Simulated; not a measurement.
SnSb under changes of volume

One of the cells (28.793 Å³/atom); the others are scaled copies at fixed shape and fractional positions:

```
CELL_PARAMETERS angstrom
0.00000 3.06500 3.06500
3.06500 0.00000 3.06500
3.06500 3.06500 0.00000
ATOMIC_POSITIONS crystal
Sb 0.50000 0.50000 0.50000
Sn 0.00000 0.00000 0.00000
```

Measurements of this composition are mostly on another form, of space group No. 166.

- Program: an electronic-structure code
- Functional: PBE
- Potentials or basis: all-electron LAPW, scalar-relativistic
- Cutoff: 219 eV (chosen from the basis error)
- Basis error allowed: 0.0005 eV/atom
- k mesh: 8 × 8 × 8
- Occupations: fermi-dirac, width 0.05 eV
- Spin: no spin polarisation

| volume (Å³/atom) | energy over the lowest point (meV/atom) | pressure (GPa) |
| --- | --- | --- |
| 27.066 | 41.58 | 5.8 |
| 27.642 | 23.77 | 4.2 |
| 28.217 | 11.30 | 2.8 |
| 28.793 | ? | ? |
| 29.369 | 0.00 | 0.5 |
| 29.945 | 0.13 | -0.5 |
| 30.521 | 3.52 | -1.3 |

Problem. What does the run at 28.793 Å³/atom give?

Solution. Energy over the lowest point 3.56 meV/atom; pressure 1.6 GPa.

Worked out: A Birch-Murnaghan fit of order 3 (a polynomial in V^(-2/3)) to the other rows has its minimum at 29.63 Å³/atom with B0 = V·E''(V) = 50 GPa and B' = 5.4. It gives 3.56 meV/atom at 28.793 Å³/atom, against the run's 3.56, and -dE/dV = 1.5 GPa, against 1.6.

Energies are extrapolated to zero smearing.

Time and hardware: 7 timed runs behind this (PBE single point; inputs of 2 atoms) took 7.8 to 9.2 s of wall time each (median 7.9 s), on one thread of Arm Neoverse V2. Launch command: `dft run input.yaml --threads 1 --pin off --max-ram 2560MiB --backend cpu --events-out ev --progress --plain --runs-dir out`. The hosts were shared, so the times are rough. The program was a development build.
